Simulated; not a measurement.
Al₃Cu₂: ideal shear of a crystal plane

These are results of DFT PBEsol, scalar-relativistic, plane waves, PAW, not measurements. Cutoff 420 eV, Γ-centred 13×13×5 k-points, Gaussian smearing of 0.15 eV. No spin polarisation. Energies are free energies at this smearing, counted from the undisturbed cell; pressure is positive in compression.

The starting cell (relaxed at this level; it needn't be the usual structure):

```yaml
crystal:
  lattice:
    - [-2.04929, -3.54948, 0.00000]
    - [2.04929, -3.54948, 0.00000]
    - [0.00000, 0.00000, 9.96420]
  atoms:
    - { symbol: Al, position: [0.00000, 0.00000, 0.75000] }
    - { symbol: Al, position: [0.00000, 0.00000, 0.25000] }
    - { symbol: Al, position: [0.66667, 0.66667, 0.92575] }
    - { symbol: Al, position: [0.66667, 0.66667, 0.42575] }
    - { symbol: Al, position: [0.33333, 0.33333, 0.07425] }
    - { symbol: Al, position: [0.33333, 0.33333, 0.57425] }
    - { symbol: Cu, position: [0.66667, 0.66667, 0.17114] }
    - { symbol: Cu, position: [0.66667, 0.66667, 0.67114] }
    - { symbol: Cu, position: [0.33333, 0.33333, 0.82886] }
    - { symbol: Cu, position: [0.33333, 0.33333, 0.32886] }
```

The cut lies on the cell's a–b face, a (0 0 1) plane (indices in the standard cell, whose axes needn't be the Cartesian ones shown) of area 14.55 Å², between layers 1.48 Å apart. Vector c is tilted by f times 1·a + 0·b (length 4.099 Å) with the atoms' Cartesian places fixed: one unrelaxed fault a cell. The traction is dγ/du, the slope of γ against the slip u in Å. Some rows repeat others by symmetry and weren't run.

| f | γ (mJ/m²) | traction (GPa) |
| --- | --- | --- |
| 0.0000 | 0 | 0.0 |
| 0.1000 | 199 | 10.0 |
| 0.2000 | 864 | 22.8 |
| 0.3000 | 2036 | 32.9 |
| 0.4000 | 3329 | 26.4 |
| 0.5000 | 3916 | 0.0 |
| 0.6000 | 3329 | -26.4 |
| 0.7000 | 2036 | -32.9 |
| 0.8000 | 864 | -22.8 |
| 0.9000 | 199 | -10.0 |

**Question.** Read off the first barrier and the stress needed to climb it, and compare with Frenkel's sinusoid.

**Answer.** The first sampled maximum lies at f = 0.500, a slip of 2.05 Å, with γ ≈ 3916 mJ/m², which stands in for the unstable fault energy γ_us, and the steepest sampled slope before it is 32.9 GPa. A sinusoid γ = γ_us sin²(πu/λ) with its maximum there has λ = 4.10 Å and a largest slope πγ_us/λ = 30.0 GPa (1 mJ/m² per Å = 0.01 GPa). The stand-in is too high: the stress and forces give a traction of 77.5 GPa across the line at this point, so it is no saddle, and slip that bends off the line crosses lower.

**Question.** Is there a metastable fault on this line?

**Answer.** Apart from points where γ returns to about zero, no local minimum shows among the samples, so at this sampling the line offers no fault for a dislocation to split on; a fault can still lie off the line.

The cut is rigid; relaxing the faces lowers these energies and usually the stresses.

In a metal these slopes depend on the k mesh and the smearing.

Cost: 6 runs of about 9.7 core-minutes in all, on Intel Xeon 6975P-C (Granite Rapids) (shared hosts).